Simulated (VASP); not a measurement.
ZnSe:

```
Se Zn
1.0
     3.98000    0.00000    0.00000
    -1.99000    3.44678    0.00000
     0.00000    0.00000    6.53000
Se Zn
2 2
Direct
  0.66667 0.33333 0.88500
  0.33333 0.66667 0.38500
  0.66667 0.33333 0.50000
  0.33333 0.66667 0.00000
```

Measurements of this composition are mostly on another form, of space group No. 216.

```yaml
Program: VASP 6.6.1
Task: single point
Functional: PBE
Potentials_or_basis: VASP PAW PBE potentials, release 64 (Se, Zn)
Cutoff: 520 eV
k_mesh: 8 × 8 × 4
Occupations: fermi-dirac, width 0.05 eV
Spin: no spin polarisation
```

On this cell: pressure 3.7 GPa; largest force 0.365 eV/Å; band gap on the k mesh 1.43 eV, direct.

The same run follows on a disturbed copy (atoms moved at random, drawn with an rms of 0.05 Å):

```
Se Zn
1.0
     3.98000    0.00000    0.00000
    -1.99000    3.44678    0.00000
     0.00000    0.00000    6.53000
Se Zn
2 2
Direct
  0.67322 0.34630 0.88384
  0.33746 0.67011 0.38042
  0.65995 0.32964 0.50212
  0.34725 0.68129 0.99082
```

Q: What does the disturbed cell give?

A: The energy moves by +5.0 meV/atom; pressure 3.8 GPa; largest force 0.647 eV/Å; band gap on the k mesh 1.41 eV, direct.

Forces in eV/Å, atoms in the order of the input:
```
Se   0.187  0.006 -0.438
Se  -0.167 -0.125 -0.321
Zn   0.164  0.154  0.140
Zn  -0.184 -0.035  0.619
```

Stress tensor (GPa, compression positive):
```
 4.36 -0.62  0.00
-0.62  4.81  0.14
 0.00  0.14  2.10
```

Of two timed runs behind this (PBE single point; inputs of 4 atoms), the shorter took 62 s of wall time and the longer 4.7 min, on one MPI rank of Intel Xeon Platinum 8488C (Sapphire Rapids). Launch command: `mpirun -np 1 vasp_std > vasp.out`. The hosts were shared with other jobs, which can slow a run.
